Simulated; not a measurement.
Li₄B₂O₅ — electrostatic potentials at the Li nuclei

Cell: a computed structure from the Materials Project (it need not be an observed phase), taken as it stands.

```cif
data_Li4B2O5
_symmetry_space_group_name_H-M 'C2/c'
_symmetry_Int_Tables_number 15
_cell_length_a 9.6597
_cell_length_b 7.1785
_cell_length_c 6.0571
_cell_angle_alpha 90.000
_cell_angle_beta 108.826
_cell_angle_gamma 90.000
loop_
_atom_site_label
_atom_site_type_symbol
_atom_site_symmetry_multiplicity
_atom_site_Wyckoff_symbol
_atom_site_fract_x
_atom_site_fract_y
_atom_site_fract_z
Li1 Li 8 f 0.3686 0.6968 0.2352
Li2 Li 8 f 0.3661 0.0241 0.0327
B B 8 f 0.4040 0.3487 0.3412
O13 O 8 f 0.2363 0.9115 0.2151
O15 O 8 f 0.4639 0.2007 0.4810
O16 O 4 e 0.5000 0.4546 0.2500
```

One atom of each set is listed; the run and its k-mesh use a cell of 22 atoms with edges of 6.02, 6.02, 6.06 Å.

The numbers come from a DFT calculation (PBE, plane waves and PAW, scalar-relativistic, 420 eV cutoff, Γ-centred 4×4×4 k-points, Fermi–Dirac smearing 0.02 eV).

The potential at a nucleus is that of all electrons and the other nuclei. A higher potential binds the core electrons more strongly, so differences between sites of one element are the initial-state part of core-level shifts.

**Question.** Rank the Li sites by the potential at the nucleus, lowest first, and give each against the lowest.
A. Li1: 5 O at 1.98–2.35 Å; also 1 Li at 2.49 Å
B. Li2: 4 O at 1.95–2.10 Å; also 2 O at 2.87–3.29 Å

**Answer.** B (0.00 V), A (0.44 V).

Timing: the run behind this (22 atoms in its input) took 15 s (wall time) on one thread of Intel Xeon 6975P-C (Granite Rapids). Launch command: `dft run input.yaml --threads 1 --pin off --max-ram 2560MiB --backend cpu --events-out ev --progress --plain --runs-dir out`. The host was shared, so the time is rough. The program was a development build.
